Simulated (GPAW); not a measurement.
Wanted: an ASE script for a GPAW 26.7.0 run.

| Quantity | Value |
| --- | --- |
| Task | single point |
| Functional | PBE |
| Potentials or basis | GPAW PAW data sets (gpaw-data 1.2.1) |
| Cutoff | 800 eV |
| Basis | pw |
| k mesh | 10 × 10 × 9 |
| Occupations | fermi-dirac, width 0.05 eV |
| Spin | collinear spin, ferromagnetic start |
| Starting moments | [3.0, 0.0, 0.0] μB |
| Maxiter | 150 |

CrB2:

```
CELL_PARAMETERS angstrom
2.97000 0.00000 0.00000
-1.48500 2.57210 0.00000
0.00000 0.00000 3.07000
ATOMIC_POSITIONS crystal
Cr 0.00000 0.00000 0.00000
B 0.66667 0.33333 0.50000
B 0.33333 0.66667 0.50000
```

One way to write it, as run:

run.py

```python
from ase import Atoms
from ase.dft.bandgap import bandgap
from ase.io import write
from ase.units import Bohr, GPa
from gpaw import GPAW, PW
from gpaw.elf import elf_from_dft_calculation

atoms = Atoms(['Cr', 'B', 'B'],
              cell=[[2.97, 0.0, 0.0],
                    [-1.485, 2.5720954492, 0.0],
                    [0.0, 0.0, 3.07]],
              scaled_positions=[[0.0, 0.0, 0.0],
                                [0.6666666667, 0.3333333333, 0.5],
                                [0.3333333333, 0.6666666667, 0.5]],
              pbc=True)
atoms.set_initial_magnetic_moments([3.0, 0.0, 0.0])

calc = GPAW(mode=PW(800),
            xc='PBE',
            kpts={'size': (10, 10, 9), 'gamma': True},
            occupations={'name': 'fermi-dirac', 'width': 0.05},
            nbands=16,
            convergence={'density': 1e-05, 'energy': 1e-05},
            maxiter=150,
            txt='gpaw.txt')
atoms.calc = calc
energy = atoms.get_potential_energy()
forces = atoms.get_forces()
stress = atoms.get_stress()
calc.write('gs.gpw')
write('result.traj', atoms)
print(f'Energy: {energy:.6f} eV')
print('Forces (eV/A):')
print(forces.round(4))
print('Stress (GPa):', (stress / GPa).round(3))
print('Moments:', calc.get_magnetic_moments().round(3))
print('Fermi level:', round(calc.get_fermi_level(), 4), 'eV')
print(f'Gap: {bandgap(calc)[0]:.4f} eV, direct: {bandgap(calc, direct=True)[0]:.4f} eV')

# fields on the real-space grid
write('density.cube', atoms, data=calc.get_pseudo_density() * Bohr**3)
write('potential.cube', atoms, data=calc.get_electrostatic_potential())
write('spin.cube', atoms, data=(calc.get_pseudo_density(spin=0) - calc.get_pseudo_density(spin=1)) * Bohr**3)
write('elf.cube', atoms, data=elf_from_dft_calculation(calc).data)
```

Potentials or basis: GPAW PAW data sets (gpaw-data 1.2.1), pw.

Command:

```sh
$ OMP_NUM_THREADS=1 python run.py
```

It gave:

```yaml
Pressure: -2.8 GPa
Band_gap_on_the_k_mesh: none (metal or under the smearing width)
Net_moment: 1.33 μB per cell
Site_moments: Cr +1.32; B -0.01 μB
```

Caveat: a cell with one magnetic atom can't hold antiferromagnetic order, which such compounds often take.

Run time: 72 s on 1 thread of Arm Neoverse V1, with other jobs on the host, peak memory 0.2 GiB.
